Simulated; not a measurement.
HfGeS: a fit and a missing row

HfGeS, P4/nmm, a = 3.585 Å, c = 7.899 Å. The structure is a COD entry; whether it is the stable form wasn't checked. The program: PBEsol, PAW, 420 eV, Γ-centred 10×10×6 mesh on 6 atoms, Gaussian smearing 0.10 eV; no spin polarisation. Shape and atoms are relaxed at each volume; pressure is positive in compression.

```tsv
V (Å³/atom)	P (GPa)
15.903	9.67
16.410	4.44
16.918	0.00
17.425	-3.77
17.933	?
```

**Question.** Take V0 = 16.918 Å³/atom, fit the third-order Birch–Murnaghan form to the other rows, and predict the missing pressure.

**Answer.** With the Eulerian strain f = ½[(V0/V)^(2/3) − 1] and y = P/[3f(1 + 2f)^(5/2)], the form is the line y = B0 + 1.5 B0 (B0′ − 4) f. Rows (f, y): 0.02105, 138.1; 0.01027, 137.0; -0.00975, 135.4. Means f = 0.007190, y = 136.83; Σ(Δf)² = 0.0004885, ΣΔfΔy = 0.04235; the slope is their ratio. y = 136.2 + 86.69 f GPa, so B0 = 136.2 GPa and B0′ = 4 + 2 × (86.69)/(3 × 136.2) = 4.42. At V = 17.933, f = -0.01905, y = 134.55 and P = -6.98 GPa. The run gave -6.99 GPa, so the fit is 0.01 GPa too high, a small miss on the scale of the series. The form still works here, 33 % of the fitted range beyond its end.

Spin–orbit coupling is left out, which can shift energies with elements as heavy as these.

Wall times with 6 atoms in the input, where recorded: PBEsol fixed-volume relaxation (7 runs), 87 s to 2 min each on one thread of Arm Neoverse V2; PBEsol cell relaxation, 4.5 min on one thread of Arm Neoverse V1. Each time covers all that its run computed. The hosts were shared with other jobs. The program was a development build.
